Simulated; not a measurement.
The system is MnAu.

```
CELL_PARAMETERS angstrom
3.18872 0.00000 0.00000
0.00000 3.18872 0.00000
0.00000 0.00000 3.30986
ATOMIC_POSITIONS crystal
Au 0.00000 0.00000 0.00000
Mn 0.50000 0.50000 0.50000
```

The cell comes from a database or a generator and needn't be the stable form of this composition.

Below is the output of the program for this cell. Logs are shortened: lines on timing, memory, paths and dates and some standing lists are left out, and cuts for length are marked.

```text
Warning: RAYON_NUM_THREADS=2 ignored (pool sized by the plan → 2); use --threads N
Engine: dft, aarch64-unknown-linux-gnu
Pseudopotentials: kind: paw
Pseudopotential: Au, paw, valence charge 19, recommended cutoff 420 eV (normal), Au.paw
Pseudopotential: Mn, paw, valence charge 15, recommended cutoff 420 eV (normal), Mn.paw
Functional definition: PBE
  parameter kappa = 0.804
  parameter beta = 0.06672455060314922
  exchange = pbe_x(kappa = kappa, mu = beta*pi^2/3)
  correlation = pbe_c(beta = beta)
Crystal: 2 atoms, lattice volume = 33.655 Å³
Basis set: ecut = 420 eV, 675 PW (Γ), exchange–correlation on 48×48×48 points (8 copies of the dense FFT grid, shifted against one another)
Bands: 23, of which v1, the nominal top of the filled ones, is band 17 counted from 1 (16 counted from 0)
Symmetry: 16 space group operations
Space group: P4/mmm (ITA 123), of the structure as read, at distance tolerance 3.2e-5 Å
Magnetic group: BNS 123.339 (UNI 999), of the structure as read, at distance tolerance 3.2e-5 Å
k-points: 75 of 512
Non-local potential: Au, projectors of the file, l = 0: 3, l = 1: 2, l = 2: 2, l = 3: 1
Non-local potential: Mn, projectors of the file, l = 0: 3, l = 1: 2, l = 2: 3, l = 3: 1
PAW form: soft (Blöchl's): semilocal exchange-correlation on the pseudo side does not see the compensation charge
PAW one-centre angular grid: Au, 590 points (default); XC on 64 Gauss nodes
PAW one-centre angular grid: Mn, 590 points (default); XC on 64 Gauss nodes
Initial density: superposition of atomic densities (chi_scale 0.1, normalization cell, long waves kept (reshape's long-wave potential 0.00 eV rms))
Starting moments: Σ|m| = 4 μB on 1 of 2 sites
Initial wavefunctions: pseudopotential atomic-orbital guess
Functional: x = pbe(κ = 0.804, μ = 0.2195149727645171), c = pbe(β = 0.06672455060314922)
SCF iter   1: F=—  HF=-17052.514988 eV  |F-HF|=—  |Δ(HF+E_count)|=         —  Δρ=2.07e-1 (↑1.46e-1 ↓2.07e-1)  dr2=6.18e1  dr2_m=3.36e-1  M=3.557 μB ∫|m|=3.584 μB  β_m=0.30  ethr=3.10e-3  ⟨swp⟩=4.6  Hψ=12656  notcnv=0
Mixer restart at iter 1: flushing history
preconditioner: auto → none  [metal: Δε(μ)=0.005 eV  Ē_g=7.477 eV  σ=0.050 eV  W_gap=0.02  n_scr=6 (ndim 8)  ℏωp=27.2 eV  f_vac=0.000  D(μ)=4.36/eV (n_scr^D=80)  sad-step TF]
[... 12 lines left out ...]
  greatest PAW one-centre occupation: 1.002 electrons in one spin orbital (limit 2), on the Mn atom at site 1 (counted from 0), in its partial waves of l = 1
SCF converged after 12 iterations
Magnetization: 4.1097 μB (19.0549 up, 14.9451 down)
Absolute magnetization: 4.2744 μB (∫|ρ↑−ρ↓|, with the PAW one-centre terms)
Spin contamination: 0.1341 ħ² per cell (⟨S²⟩ above its minimum at these occupations)
Per-site moments (μB) at R_I (Å): [(0.08292742870441183, 1.1537310003580281), (3.9444766597520324, 1.1537310003580281)]
Free energy (F): -17048.158902 eV
Harris-Foulkes:  -17048.158902 eV  (|F-HF|=4.98e-9)
Internal energy: -17048.149118 eV  (E = F + TS)
E sigma→0 (E₀):  -17048.154010 eV
Entropy (-TS):   -0.009784 eV (-4.892 meV/atom)
Fermi energy:    17.039849 eV
--- Per-component energies (eV) ---
  E_band       = -493.942705
  E_kinetic    = 903.664195
  E_local      = -3757.407446  (includes V_loc(G=0)·N_el)
  E_nonlocal   = 321.747449
  E_hartree    = 1561.467328
  E_xc         = -339.875920
  E_vxc        = -418.259848  (∫ρ·V_xc dr)
  E_paw        = -11010.800505  (= ΣΔE_a)
  E_vpaw       = -666.620088  (= ΣTr[D̂ρ^β])
  E_aug_tail   = 0.001469  (compensation charges beyond the density's cutoff)
  E_ewald      = -4726.945689
  E_smearing   = -0.009784  (= −TS)
  E_closure    = 0.000000  (closes the sum)
  Σ components = -17048.158902   (vs F -17048.158902, Δ=0.00e0)
--- Forces (eV/Å), atoms counted from 1 ---
  atom   1  Au    -0.00000000     0.00000000     0.00000000
  atom   2  Mn     0.00000000    -0.00000000     0.00000000
  max |Σ_I F_I| component: 7.61e-29 eV/Å
--- Stress (GPa, compression-positive) ---
       -1.228942       0.000000       0.000000
        0.000000      -1.228942       0.000000
        0.000000       0.000000      -1.892799
  P = ⅓ Tr σ = -1.4502 GPa (-14.502 kbar)
--- Band table (eV; the first three rows and the last of 150) ---
  k-point 0 ↑: bands = ["-88.9103", "-64.3927", "-40.3333", "-40.3211", "-40.3211", "-33.1377", "-33.1196", "-33.1196", "7.9162", "10.8734", "10.8740", "12.6930", "12.6930", "12.8732", "14.5387", "14.7016", "15.4689", "15.5090", "15.5090", "22.4189", "23.5072", "23.5072", "28.0251"]
  k-point 1 ↑: bands = ["-88.9103", "-64.3926", "-40.3362", "-40.3209", "-40.3209", "-33.1403", "-33.1196", "-33.1196", "8.1670", "10.9586", "11.0001", "12.6765", "12.6765", "12.9312", "14.4306", "14.7228", "15.3170", "15.3170", "15.3970", "20.9359", "24.0221", "24.0221", "29.1341"]
  k-point 2 ↑: bands = ["-88.9101", "-64.3923", "-40.3432", "-40.3202", "-40.3202", "-33.1466", "-33.1195", "-33.1195", "8.8699", "11.1900", "11.3328", "12.6393", "12.6393", "13.0872", "14.1433", "14.7611", "14.9038", "14.9038", "15.2078", "18.4676", "25.3912", "25.3912", "29.4074"]
  k-point 74 ↓: bands = ["-88.8257", "-60.1308", "-40.2527", "-40.2527", "-40.2475", "-28.9713", "-28.9713", "-28.9666", "11.3928", "11.4920", "11.4920", "14.0201", "14.1835", "15.8102", "15.8857", "15.8857", "19.2016", "19.2966", "20.0804", "23.7083", "23.7083", "23.9519", "24.0571"]
```

What input gives this log?

Single point with PBE, collinear spin, ferromagnetic start. The files as run (others can give the same):

input.yaml
```yaml
crystal:
  lattice:
    - [3.188725, 0.0, 0.0]
    - [0.0, 3.188725, 0.0]
    - [0.0, 0.0, 3.309863]
  atoms:
    - { symbol: Au, position: [0.0, 0.0, 0.0] }
    - { symbol: Mn, position: [0.5, 0.5, 0.5], spin: 4.0 }
hamiltonian:
  xc: pbe
  pseudopotentials: { kind: paw }
magnetization:
  spin_polarized: true
kpoints:
  mp_grid: { grid: [8, 8, 8] }
scf:
  occupations: { method: fermi_dirac, width: 0.05 }
output:
  forces: true
  stress: true
  eigenvalues: true
  write_density: true
  write_potential: true
  elf: true
  volumetric_format: npy
```

Potentials or basis: built-in PAW.
Launch:
```bash
$ dft run input.yaml --threads 2 --pin off --max-ram 5632MiB --backend cpu --events-out ev --progress --plain --runs-dir out
```

Time and hardware: the PBE single point behind this (2 atoms in its input) needed 4.9 s of wall time on 2 threads of Arm Neoverse V2, with a peak memory of 0.38 GiB. The host was shared, and the program was a development build.
